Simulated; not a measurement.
Level of theory: DFT PBE, scalar-relativistic, plane waves, PAW. Settings: cutoff 420 eV, Γ-centred meshes spaced at most about 0.3 Å⁻¹, and about 0.25 Å⁻¹ or finer for metals (2π included), Gaussian smearing. Spin is collinear.

Temperature and zero-point effects are left out.

Two forms of MnS were relaxed alike.

A. (parallel moments up to 4.0 μB)

```xyz
2
Lattice="0.0000 2.5476 2.5476 2.5476 0.0000 2.5476 2.5476 2.5476 0.0000" Properties=species:S:1:pos:R:3 pbc="T T T"
Mn    0.0000    0.0000    0.0000
S     2.5476    2.5476    2.5476
```

B. (parallel moments up to 2.9 μB)

```xyz
2
Lattice="3.2359 0.0000 0.0000 -1.6179 2.8023 0.0000 0.0000 0.0000 3.1073" Properties=species:S:1:pos:R:3 pbc="T T T"
Mn    1.6179    0.9341    0.0000
S     0.0000    1.8682    1.5537
```

**Question.** Which is lower in energy, and by how much?

**Answer.** A is lower, by 129 meV/atom. A has the rock salt type, space group Fm-3m (No. 225), 16.5 Å³/atom and no gap on its mesh; B has the tungsten carbide type, space group P-6m2 (No. 187), 14.1 Å³/atom and no gap. Counting S atoms around Mn (those within 1.25 times the shortest such distance or 1.15 times the sum of covalent radii), A and B both have Mn 6. The lower one is the more open, so pressure narrows the difference. Origin: A, reached from a cell as deposited in COD, among other starts; B, invented. The lowest form computed is the arrangement of A with opposed moments near 4.1 μB (R-3m), 66 meV/atom below it. The two hold different spin states, and a Hubbard U can change their order.

No Hubbard U is applied to the 3d shell of Mn. The magnetic state reached may not be the lowest. Cells relaxed within their symmetry can be saddle points. Some structure types and database cells were kept out of the candidates from the start, so a known form may be missing.
